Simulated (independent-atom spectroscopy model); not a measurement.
**TiNi₃: neutron scattering length density**

Material: TiNi₃, density 7.966 g/cm³ (from a cell in the Crystallography Open Database). Computed from tabulated neutron scattering lengths and cross sections; absorption goes as the wavelength, and magnetic scattering is left out.

Wavelength 2.5 Å.

| Property | Result |
| --- | --- |
| Scattering length density | 5.90 × 10⁻⁶ Å⁻² |
| Critical q | 0.0172 Å⁻¹ |
| Absorption coefficient | 0.583 cm⁻¹ |
| Incoherent coefficient | 0.396 cm⁻¹ |
| N × coherent cross section (no crystal structure) | 0.886 cm⁻¹ |
| 1/e length, absorption and incoherent | 10.2 mm |
| X-ray scattering length density at Cu Kα (rₑNΣf₁, Henke) | 58.7 × 10⁻⁶ Å⁻² |
